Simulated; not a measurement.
Runs of the program on TiPd2. Symmetry: I4/mmm, No. 139, tetragonal system. The conventional cell has a = 3.275 Å, b = 3.275 Å, c = 8.776 Å, α = 90.00°, β = 90.00°, γ = 90.00°. Pd (site symmetry 4mm) is surrounded by 5 Ti at 2.69 to 3.01 Å and 5 Pd at 2.75 to 2.83 Å. Ti (site symmetry 4/mmm) is surrounded by 10 Pd at 2.69 to 3.01 Å. The cell comes from a database or a generator and needn't be the stable form of this composition.

```csv
level,cutoff (eV),gap on the mesh (eV),pressure (GPa),relaxed volume (Å³/atom)
LDA,420,none,0.0,14.49
r2SCAN,500,none,0.0,(a)
PBEsol,420,none,0.0,14.91
RPBE,420,none,0.0,16.00
BLYP,420,none,0.0,(b)
```

Alike in all rows: task relaxation of cell and atoms; potentials or basis built-in PAW; no spin polarisation; cell relaxed; k mesh 11 × 11 × 11; smearing fermi-dirac 0.05 eV.

Task: Estimate the missing entries.

Result: (a) 15.23; (b) 16.38.

Caveats: the plane-wave basis is chosen anew once the cell has moved, so the energies of steps on either side of that aren't comparable; the PAW data sets come from PBE, with cores solved anew for the run's functional, which leaves a small shift of forces and pressure.

A k mesh can miss the band edges, and the runs leave out spin-orbit coupling on Pd.

A gap of «none» marks a metal or a gap under the smearing width.

Runs at the PBE level aren't shown here.

Wall-clock times with 3 atoms in the input: RPBE cell relaxation, 28 s; LDA cell relaxation, 28 s; PBEsol cell relaxation, 29 s; BLYP cell relaxation, 33 s; r2SCAN cell relaxation, 59 s. They ran on 2 threads of Arm Neoverse V1. Each time covers all that its run computed. The hosts were shared, so the times are rough. The program was a development build.
